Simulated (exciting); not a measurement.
# TlCl under changes of volume

One of the cells (33.372 Å³/atom); the others are scaled copies at fixed shape and fractional positions:

```
Tl Cl
1.0
     0.00000    3.21955    3.21955
     3.21955    0.00000    3.21955
     3.21955    3.21955    0.00000
Tl Cl
1 1
Cartesian
  0.0000 0.0000 0.0000
  3.2196 3.2196 3.2196
```

The cell comes from a database or a generator and needn't be the stable form of this composition.

- Program: exciting sodium
- Functional: PBE
- Potentials or basis: all-electron LAPW+lo, shipped species files, valence relativity iora*
- rgkmax: 7.5
- k mesh: 7 × 7 × 7
- Occupations: fermi-dirac, width 0.05 eV
- Spin: no spin polarisation

| volume (Å³/atom) | energy over the lowest point (meV/atom) | gap on the mesh (eV) |
| --- | --- | --- |
| 31.370 | 24.16 | 2.55 |
| 32.037 | 15.32 | 2.62 |
| 32.705 | 8.49 | 2.68 |
| 33.372 | 4.13 | 2.73 |
| 34.040 | ? | ? |
| 34.707 | 0.00 | 2.83 |
| 35.375 | 1.06 | 2.88 |

What does the run at 34.040 Å³/atom give?

Energy over the lowest point 1.51 meV/atom; gap on the mesh 2.78 eV.

Worked out: A Birch-Murnaghan fit of order 3 (a polynomial in V^(-2/3)) to the other rows has its minimum at 34.72 Å³/atom with B0 = V·E''(V) = 22 GPa (rough, since the energies scatter). It gives 1.11 meV/atom at 34.040 Å³/atom, against the run's 1.51. A parabola through the other rows of the gap, of slope 2.55 eV per unit of ln V (its deformation potential) there, gives 2.78 eV, against the run's 2.78.

Energies are extrapolated to zero smearing.

Caveats: spin-orbit coupling is left out, which as a rule narrows the gap of such compounds by several tenths of an eV; an odd mesh through Γ misses points on the zone boundary, where band edges often lie.

Timing: 7 timed runs behind this (PBE equation of state; inputs of 2 atoms) took 2.5 to 3.3 min of wall time each (median 3 min), on one thread of Arm Neoverse N1. Launch command: `OMP_NUM_THREADS=1 exciting_smp`. The hosts were shared with other jobs, which can slow a run.
